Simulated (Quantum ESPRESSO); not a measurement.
# YAu (Pm-3m) in Quantum ESPRESSO: equation of state

How stiff is YAu in PBE, and what volume does it want? The cell is scaled to several volumes.

Everything below comes from runs of Quantum ESPRESSO 7.5. Logs are shortened: lines on timing, memory, paths and dates and some standing lists are left out, and cuts for length are marked.

## 1. Starting point

The structure is cubic, space group Pm-3m (No. 221). Conventional cell: a = 3.559 Å, b = 3.559 Å, c = 3.559 Å, α = 90.00°, β = 90.00°, γ = 90.00°. Au (site symmetry m-3m) is surrounded by 8 Y at 3.08 Å. Y (site symmetry m-3m) is surrounded by 8 Au at 3.08 Å.

## 2. Single point, PBE, 21.19 Å³/atom

Input file pw.in:

```
&CONTROL
  calculation = 'scf'
  prefix = 'pwscf'
  outdir = './tmp'
  pseudo_dir = './pseudo'
  tprnfor = .true.
  tstress = .true.
  disk_io = 'nowf'
/
&SYSTEM
  ibrav = 0
  nat = 2
  ntyp = 2
  ecutwfc = 60
  ecutrho = 440
  nbnd = 22
  occupations = 'smearing'
  smearing = 'fd'
  degauss = 0.00367493
/
&ELECTRONS
  conv_thr = 4d-10
  electron_maxstep = 120
  mixing_beta = 0.5
/
ATOMIC_SPECIES
Au   196.9666 Au_ONCV_PBE-1.0.oncvpsp.upf
Y     88.9058 Y_pbe_v1.uspp.F.UPF
CELL_PARAMETERS angstrom
   3.4863469609    0.0000000000    0.0000000000
   0.0000000000    3.4863469609    0.0000000000
   0.0000000000    0.0000000000    3.4863469609
ATOMIC_POSITIONS crystal
Au     0.0000000000    0.0000000000    0.0000000000
Y      0.5000000000    0.5000000000    0.5000000000
K_POINTS automatic
8 8 8 0 0 0
```

Potentials or basis: SSSP 1.3 efficiency PBE.

Command:

```console
$ OMP_NUM_THREADS=1 pw.x -in pw.in > pw.out
```

pw.out:

```text
This program is part of the open-source Quantum ESPRESSO suite
     for quantum simulation of materials; please cite
         "P. Giannozzi et al., J. Phys.:Condens. Matter 21 395502 (2009);
         "P. Giannozzi et al., J. Phys.:Condens. Matter 29 465901 (2017);
         "P. Giannozzi et al., J. Chem. Phys. 152 154105 (2020);
     in publications or presentations arising from this work. More details at

     Message from routine setup:
     using ibrav=0 with symmetry is DISCOURAGED, use correct ibrav instead

     G-vector sticks info
     --------------------
     sticks:   dense  smooth     PW     G-vecs:    dense   smooth      PW
     Sum        1513     829    249                44395    17845    2969

     Using Slab Decomposition

     bravais-lattice index     =            0
     lattice parameter (alat)  =       6.5882  a.u.
     unit-cell volume          =     285.9621 (a.u.)^3
     number of atoms/cell      =            2
     number of atomic types    =            2
     number of electrons       =        30.00
     number of Kohn-Sham states=           22
     kinetic-energy cutoff     =      60.0000  Ry
     charge density cutoff     =     440.0000  Ry
     scf convergence threshold =      4.0E-10
     mixing beta               =       0.5000
     number of iterations used =            8  plain     mixing
     Exchange-correlation= SLA  PW   PBE  PBE
                           (   1   4   3   4   0   0   0)

     celldm(1)=   6.588241  celldm(2)=   0.000000  celldm(3)=   0.000000
     celldm(4)=   0.000000  celldm(5)=   0.000000  celldm(6)=   0.000000

     crystal axes: (cart. coord. in units of alat)
               a(1) = (   1.000000   0.000000   0.000000 )
               a(2) = (   0.000000   1.000000   0.000000 )
               a(3) = (   0.000000   0.000000   1.000000 )

     reciprocal axes: (cart. coord. in units 2 pi/alat)
               b(1) = (  1.000000  0.000000  0.000000 )
               b(2) = (  0.000000  1.000000  0.000000 )
               b(3) = (  0.000000  0.000000  1.000000 )

     PseudoPot. # 1 for Au read from file:
     Au_ONCV_PBE-1.0.oncvpsp.upf
     Pseudo is Norm-conserving, Zval = 19.0
     Generated using ONCVPSP code by D. R. Hamann
     Using radial grid of 1278 points,  8 beta functions with:
                l(1) =   0
                l(2) =   0
                l(3) =   1
                l(4) =   1
                l(5) =   2
                l(6) =   2
                l(7) =   3
                l(8) =   3

     PseudoPot. # 2 for Y  read from file:
     Y_pbe_v1.uspp.F.UPF
     Pseudo is Ultrasoft + core correction, Zval = 11.0
     Generated by new atomic code, or converted to UPF format
     Using radial grid of  885 points,  6 beta functions with:
                l(1) =   0
                l(2) =   0
                l(3) =   1
                l(4) =   1
                l(5) =   2
                l(6) =   2
     Q(r) pseudized with  6 coefficients,  rinner =    1.200   1.200   1.200
                                                       1.200   1.200

     atomic species   valence    mass     pseudopotential
     Au               19.00   196.96660     Au( 1.00)
     Y                11.00    88.90580     Y ( 1.00)

     48 Sym. Ops., with inversion, found

   Cartesian axes

     site n.     atom                  positions (alat units)
         1        Au     tau(   1) = (   0.0000000   0.0000000   0.0000000  )
         2        Y      tau(   2) = (   0.5000000   0.5000000   0.5000000  )

     number of k points=    35  Fermi-Dirac smearing, width (Ry)=  0.0037
                       cart. coord. in units 2pi/alat
        k(    1) = (   0.0000000   0.0000000   0.0000000), wk =   0.0039062
        k(    2) = (   0.0000000   0.0000000   0.1250000), wk =   0.0234375
        k(    3) = (   0.0000000   0.0000000   0.2500000), wk =   0.0234375
        k(    4) = (   0.0000000   0.0000000   0.3750000), wk =   0.0234375
        k(    5) = (   0.0000000   0.0000000  -0.5000000), wk =   0.0117188
        k(    6) = (   0.0000000   0.1250000   0.1250000), wk =   0.0468750
[... 27 lines left out ...]
        k(   34) = (   0.3750000  -0.5000000  -0.5000000), wk =   0.0234375
        k(   35) = (  -0.5000000  -0.5000000  -0.5000000), wk =   0.0039062

     Dense  grid:    44395 G-vectors     FFT dimensions: (  45,  45,  45)

     Smooth grid:    17845 G-vectors     FFT dimensions: (  36,  36,  36)

     Initial potential from superposition of free atoms

     starting charge      29.9954, renormalised to      30.0000

     negative rho (up, down):  4.326E-02 0.000E+00
     Starting wfcs are   23 randomized atomic wfcs

     Self-consistent Calculation

     iteration #  1     ecut=    60.00 Ry     beta= 0.50
     Davidson diagonalization with overlap
     ethr =  1.00E-02,  avg # of iterations =  4.0

     Threshold (ethr) on eigenvalues was too large:
     Diagonalizing with lowered threshold

     Davidson diagonalization with overlap
     ethr =  5.32E-05,  avg # of iterations =  4.3

     negative rho (up, down):  4.340E-02 0.000E+00

     total energy              =    -362.28928531 Ry
     estimated scf accuracy    <       0.01824028 Ry

     iteration #  2     ecut=    60.00 Ry     beta= 0.50
     Davidson diagonalization with overlap
     ethr =  6.08E-05,  avg # of iterations =  2.0

     negative rho (up, down):  4.360E-02 0.000E+00

     total energy              =    -362.29117300 Ry
     estimated scf accuracy    <       0.00186169 Ry

     iteration #  3     ecut=    60.00 Ry     beta= 0.50
     Davidson diagonalization with overlap
     ethr =  6.21E-06,  avg # of iterations =  2.6
[... 33 lines left out ...]
     iteration #  7     ecut=    60.00 Ry     beta= 0.50
     Davidson diagonalization with overlap
     ethr =  3.26E-10,  avg # of iterations =  2.0

     negative rho (up, down):  4.366E-02 0.000E+00

     total energy              =    -362.29156648 Ry
     estimated scf accuracy    <          3.2E-09 Ry

     iteration #  8     ecut=    60.00 Ry     beta= 0.50
     Davidson diagonalization with overlap
     ethr =  1.07E-11,  avg # of iterations =  2.5

     negative rho (up, down):  4.366E-02 0.000E+00

     End of self-consistent calculation

          k = 0.0000 0.0000 0.0000 (  2205 PWs)   bands (ev):

   -90.0127 -41.3093 -41.3093 -41.3093 -26.3318  -6.1853  -6.1853  -6.1853
     8.6253  10.4532  10.4532  11.8530  11.8530  11.8530  17.4737  17.4737
    21.3004  21.3004  21.3004  22.4945  22.4945  22.4945

          k = 0.0000 0.0000 0.1250 (  2228 PWs)   bands (ev):

   -90.0127 -41.3108 -41.3092 -41.3092 -26.3266  -6.2554  -6.1814  -6.1814
     8.9004  10.5182  10.6038  11.8262  11.8262  11.8786  17.3217  17.4627
    20.1747  20.1747  21.2067  21.6157  23.8756  23.8756

          k = 0.0000 0.0000 0.2500 (  2252 PWs)   bands (ev):

   -90.0126 -41.3145 -41.3089 -41.3089 -26.3141  -6.4203  -6.1719  -6.1719
     9.6472  10.6855  11.0202  11.7654  11.7654  11.9419  16.8275  16.9483
    18.9588  18.9588  20.9030  20.9834  25.8781  25.8781
[... 55 lines left out ...]
          k = 0.0000 0.3750 0.3750 (  2226 PWs)   bands (ev):

   -90.0124 -41.3174 -41.3173 -41.3080 -26.2756  -6.5150  -6.4982  -6.1232
    10.3614  10.7160  11.3252  11.4564  12.2130  12.9879  16.1716  17.0498
    18.1124  19.7370  20.6014  21.9931  24.2652  25.8440

          k = 0.0000 0.3750-0.5000 (  2240 PWs)   bands (ev):

   -90.0124 -41.3189 -41.3172 -41.3078 -26.2711  -6.5633  -6.4939  -6.1164
    10.3312  10.5985  11.3008  11.3353  12.3684  13.4589  15.9921  17.2077
    18.0885  20.0642  20.5593  22.1294  24.4833  25.3756

          k = 0.0000-0.5000-0.5000 (  2216 PWs)   bands (ev):

   -90.0124 -41.3187 -41.3187 -41.3077 -26.2668  -6.5493  -6.5493  -6.1092
    10.2368  10.4851  11.2366  11.2366  12.6308  13.6606  16.7869  16.7869
    18.0656  20.5458  20.5458  22.1825  24.2134  25.4897

          k = 0.1250 0.1250 0.1250 (  2244 PWs)   bands (ev):

   -90.0126 -41.3106 -41.3106 -41.3106 -26.3166  -6.2590  -6.2368  -6.2368
     9.3990  10.7608  10.7608  11.7310  11.7310  11.9168  17.3904  17.3904
    18.6362  19.9744  19.9744  23.5959  23.7649  23.7649

          k = 0.1250 0.1250 0.2500 (  2249 PWs)   bands (ev):

   -90.0126 -41.3143 -41.3103 -41.3103 -26.3046  -6.4038  -6.2328  -6.2268
    10.0273  10.8850  11.1524  11.6554  11.6614  11.8750  16.9066  17.2320
    18.3726  18.7185  20.2183  22.5157  24.4802  25.6492

          k = 0.1250 0.1250 0.3750 (  2241 PWs)   bands (ev):
[... 29 lines left out ...]
          k = 0.1250 0.3750 0.3750 (  2241 PWs)   bands (ev):

   -90.0124 -41.3173 -41.3172 -41.3094 -26.2710  -6.5076  -6.4937  -6.1849
    10.6048  10.8064  11.3127  11.4185  12.2082  12.9407  16.1268  16.7317
    18.3414  19.9567  20.4640  22.6662  23.3880  25.8730

          k = 0.1250 0.3750-0.5000 (  2242 PWs)   bands (ev):

   -90.0124 -41.3187 -41.3171 -41.3093 -26.2666  -6.5575  -6.4892  -6.1782
    10.5766  10.6966  11.2948  11.3183  12.3599  13.4721  15.7840  16.7372
    18.3616  20.6453  20.6467  22.4157  23.1809  25.4910

          k = 0.1250-0.5000-0.5000 (  2232 PWs)   bands (ev):

   -90.0124 -41.3186 -41.3186 -41.3092 -26.2622  -6.5449  -6.5449  -6.1714
    10.4939  10.6096  11.2332  11.2332  12.6357  13.6998  16.3192  16.3192
    18.3944  21.1155  21.1155  22.2064  22.6565  25.3937

          k = 0.2500 0.2500 0.2500 (  2238 PWs)   bands (ev):

   -90.0125 -41.3137 -41.3136 -41.3136 -26.2821  -6.3776  -6.3567  -6.3567
    10.9894  11.4303  11.4303  11.4624  11.4624  11.5497  17.1070  17.1070
    18.4444  18.9873  18.9873  23.1569  25.0277  25.0277

          k = 0.2500 0.2500 0.3750 (  2243 PWs)   bands (ev):

   -90.0124 -41.3173 -41.3134 -41.3133 -26.2709  -6.5076  -6.3461  -6.3450
    10.9981  11.2769  11.4033  11.4658  11.5975  12.4710  16.0202  16.7772
    18.6373  19.5244  19.9865  22.7710  23.8461  26.4438

          k = 0.2500 0.2500-0.5000 (  2248 PWs)   bands (ev):

   -90.0124 -41.3188 -41.3132 -41.3132 -26.2663  -6.5657  -6.3416  -6.3347
    10.9244  11.1883  11.3867  11.4739  11.6873  13.3751  15.0114  16.6197
    18.5639  20.2678  20.7588  22.6314  22.8902  26.3997

          k = 0.2500 0.3750 0.3750 (  2259 PWs)   bands (ev):

   -90.0124 -41.3169 -41.3169 -41.3130 -26.2600  -6.4897  -6.4830  -6.3305
    10.9433  11.2300  11.2918  11.4493  12.1898  12.8372  15.9679  16.0761
    19.1657  20.1641  20.4537  21.8629  23.9247  26.0468

          k = 0.2500 0.3750-0.5000 (  2264 PWs)   bands (ev):

   -90.0123 -41.3184 -41.3168 -41.3129 -26.2555  -6.5435  -6.4777  -6.3242
    10.8995  11.1610  11.2937  11.3996  12.3262  13.5012  15.3221  15.9719
    19.2660  20.6887  20.8644  22.0167  22.9973  25.8171

          k = 0.2500-0.5000-0.5000 (  2268 PWs)   bands (ev):

   -90.0123 -41.3183 -41.3183 -41.3128 -26.2509  -6.5343  -6.5343  -6.3185
    10.8961  11.2188  11.2347  11.2347  12.6474  13.8234  15.4668  15.4668
    19.3881  20.2017  22.2651  22.2841  22.2841  25.1406

          k = 0.3750 0.3750 0.3750 (  2266 PWs)   bands (ev):

   -90.0123 -41.3166 -41.3166 -41.3166 -26.2489  -6.4722  -6.4722  -6.4716
    11.0270  11.2863  11.2863  12.1576  12.1576  13.0092  15.5298  15.5298
    19.2730  20.5594  20.5594  21.7878  25.2040  25.2040

          k = 0.3750 0.3750-0.5000 (  2252 PWs)   bands (ev):

   -90.0123 -41.3181 -41.3165 -41.3165 -26.2443  -6.5294  -6.4677  -6.4643
    11.0694  11.2403  11.2898  12.1387  12.3419  13.6503  14.9308  15.3266
    18.7680  20.6159  21.2555  22.9907  23.4308  26.0036

          k = 0.3750-0.5000-0.5000 (  2276 PWs)   bands (ev):

   -90.0123 -41.3180 -41.3180 -41.3163 -26.2397  -6.5236  -6.5236  -6.4612
    11.1623  11.2529  11.2529  12.1772  12.6592  14.1083  14.7896  14.7896
    17.8970  20.9793  22.3251  23.4573  23.4573  24.7231

          k =-0.5000-0.5000-0.5000 (  2272 PWs)   bands (ev):

   -90.0122 -41.3178 -41.3178 -41.3178 -26.2350  -6.5192  -6.5192  -6.5192
    11.2666  11.2666  11.2666  12.6640  12.6640  14.5355  14.5355  14.5355
    16.6192  22.3504  22.3504  24.0330  24.0330  24.0330

     the Fermi energy is    16.6494 ev

!    total energy              =    -362.29156649 Ry
     estimated scf accuracy    <          1.9E-10 Ry
     smearing contrib. (-TS)   =      -0.00091206 Ry
     internal energy E=F+TS    =    -362.29065442 Ry

     The total energy is F=E-TS. E is the sum of the following terms:
     one-electron contribution =    -134.55157517 Ry
     hartree contribution      =      78.13530334 Ry
     xc contribution           =     -47.41592027 Ry
     ewald contribution        =    -258.45846232 Ry

     convergence has been achieved in   8 iterations

     negative rho (up, down):  4.366E-02 0.000E+00

     Forces acting on atoms (cartesian axes, Ry/au):

     atom    1 type  1   force =     0.00000000    0.00000000    0.00000000
     atom    2 type  2   force =     0.00000000    0.00000000    0.00000000

     Total force =     0.000000     Total SCF correction =     0.000000

     Computing stress (Cartesian axis) and pressure

     negative rho (up, down):  4.366E-02 0.000E+00
          total   stress  (Ry/bohr**3)                   (kbar)     P=      102.49
   0.00069675   0.00000000   0.00000000          102.49        0.00        0.00
   0.00000000   0.00069675   0.00000000            0.00      102.49        0.00
   0.00000000   0.00000000   0.00069675            0.00        0.00      102.49

=------------------------------------------------------------------------------=
   JOB DONE.
=------------------------------------------------------------------------------=
```

Run time: 31 s. Hardware: 1 thread of Arm Neoverse V1, shared host; peak memory 0.24 GiB.

Results:

| Property | Result |
| --- | --- |
| Free energy | -4929.2279 eV |
| Pressure | 10.2 GPa |
| Band gap on the k mesh | none (metal or under the smearing width) |

(Continued in part 2 of 2.)
